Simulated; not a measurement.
InTe, DFT, LDA, all-electron PAW with datasets made for the crystal, scalar-relativistic, run on 1 thread of Intel(R) Xeon(R) Platinum 8488C (Sapphire Rapids) on a shared host.

The geometry is COD entry 1537671, unchecked; take it as a test cell. The listed cell was then made from it by scaling, straining or moving an atom.

Command: `dft run input.yaml --threads 1 --pin off --max-ram 3072MiB --backend cpu --events-out ev --progress --plain --runs-dir out`

```yaml
crystal:
  lattice:
    - [3.61, 0.01805, 0.01805]
    - [0.01805, 3.61, 0.01805]
    - [0.01805, 0.01805, 3.61]
  atoms:
    - { symbol: In, position: [0.0, 0.0, 0.0] }
    - { symbol: Te, position: [0.5, 0.5, 0.5] }
kpoints:
  mp_grid: { grid: [10, 10, 10] }
scf:
  occupations: { method: fermi_dirac, width: 0.05 }
hamiltonian:
  xc: lda
  pseudopotentials: { kind: all_electron, datasets: crystal }
output:
  forces: true
  stress: true
  eigenvalues: true
  efg: { contact_densities: true }
```

Q: How large is the problem that the program sets up?

A: 116 irreducible k-points, 461 plane waves at Γ, 14 bands.

Q: About how long does it take, and how much memory does it use?

A: 11 s of wall time for 8 SCF iterations, with a peak of 0.59 GiB. Times on shared machines scatter by tens of per cent.

Q: And the same cell and mesh by frozen-core PAW, asked for forces, stress, eigenvalues, efg, on the same hardware?

A: 6.4 s, peak memory 0.47 GiB.
